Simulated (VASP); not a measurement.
Here is a VASP 6.6.1 calculation.

INCAR

```
PREC = Accurate
ENCUT = 520
EDIFF = 1E-7
ISMEAR = -1
SIGMA = 0.05
LREAL = False
LASPH = True
NELM = 100
ALGO = Normal
ISIF = 2
LWAVE = False
LCHARG = False
GGA = PE
NBANDS = 31
```

Contents of KPOINTS:

```
regular mesh
0
Gamma
  6 6 6
```

File POSCAR:

```
CaZn3
1.0
    4.3348360000      0.0000000000      0.0000000000
    0.0000000000      4.3348360000      0.0000000000
    0.0000000000      0.0000000000      4.3348360000
Zn Ca
3 1
Direct
    0.0000000000      0.5000000000      0.5000000000
    0.5000000000      0.0000000000      0.5000000000
    0.5000000000      0.5000000000      0.0000000000
    0.0000000000      0.0000000000      0.0000000000
```

Potentials or basis: VASP PAW PBE potentials, release 64 (Zn, Ca_sv).

Command:

```bash
$ cat potpaw_PBE.64/Zn/POTCAR potpaw_PBE.64/Ca_sv/POTCAR > POTCAR
$ mpirun -np 1 vasp_std > vasp.out
```

Problem. Predict the pressure.

Solution. 0.1 GPa.

Problem. Predict the band gap on the k mesh.

Solution. None (metal or under the smearing width).

Timing: the PBE single point behind this (4 atoms in its input) took 31 s (wall time) on one MPI rank of Intel Xeon Platinum 8488C (Sapphire Rapids). The host was shared with other jobs.
